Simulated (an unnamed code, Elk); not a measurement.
Convergence of InTe

```
In Te
1.0
     3.61000    0.00000    0.00000
     0.00000    3.61000    0.00000
     0.00000    0.00000    3.61000
In Te
1 1
Cartesian
  0.0000 0.0000 0.0000
  1.8050 1.8050 1.8050
```

Atoms are numbered in the order listed.

Conventional cell: a = 3.610 Å, b = 3.610 Å, c = 3.610 Å, α = 90.00°, β = 90.00°, γ = 90.00°. In (atom 1) has 8 Te at 3.13 Å as nearest neighbours. Te (atom 2) has 8 In at 3.13 Å as nearest neighbours.

The geometry is COD entry 1537671, unchecked; take it as a test cell.

No spin–orbit coupling, which matters for the heavy atoms here.

Sphere radii of the base run: In 2.60, Te 2.60 bohr.

Method: DFT, PBE, all-electron APW+lo, Dirac cores, scalar-relativistic bands in Elk 11.2.3 with local patches.

Settings: a Γ-centred 9×9×9 k mesh, Fermi–Dirac smearing of 0.0816 eV, R·Kmax = 8 on the mean sphere radius, lmax = 10, no spin polarisation; the unnamed code's LAPW agrees with Elk's plain run of this crystal in finding no gap (where the two part, Elk's levels and gaps are left out). One setting is then changed at a time.

```json
{"smearing": "Fermi–Dirac 0.0816 eV (base)", "free energy less the base's (meV/atom)": "0.0", "In1 1s below the Fermi level (eV)": "27733.34", "charge in the sphere of In1 (e)": "47.344", "loops": "17", "basis size at Γ": "203"}
{"smearing": "Gaussian 0.0816 eV", "free energy less the base's (meV/atom)": "4.6", "In1 1s below the Fermi level (eV)": "27733.36", "charge in the sphere of In1 (e)": "47.343", "loops": "17", "basis size at Γ": "203"}
{"smearing": "Fermi–Dirac 0.136 eV", "free energy less the base's (meV/atom)": "?", "In1 1s below the Fermi level (eV)": "27733.32", "charge in the sphere of In1 (e)": "47.345", "loops": "17", "basis size at Γ": "203"}
{"smearing": "Fermi–Dirac 0.272 eV", "free energy less the base's (meV/atom)": "-51.8", "In1 1s below the Fermi level (eV)": "27733.30", "charge in the sphere of In1 (e)": "47.349", "loops": "17", "basis size at Γ": "203"}
{"smearing": "Fermi–Dirac 0.00544 eV", "free energy less the base's (meV/atom)": "?", "In1 1s below the Fermi level (eV)": "27733.37", "charge in the sphere of In1 (e)": "47.342", "loops": "18", "basis size at Γ": "203"}
```

**Question.** Give the missing entry: row "Fermi–Dirac 0.00544 eV", column "free energy less the base's (meV/atom)".

**Answer.** 5.9.

**Question.** Fill in "free energy less the base's (meV/atom)" for the row "Fermi–Dirac 0.136 eV".

**Answer.** -8.9.

Wall time of the runs with 2 atoms in the input: unnamed code, 24 s. They ran on one thread of various Arm Neoverse and Intel Xeon processors (where recorded). The times give a sense of scale. Some hosts were shared with other jobs. The unnamed code was a development build.
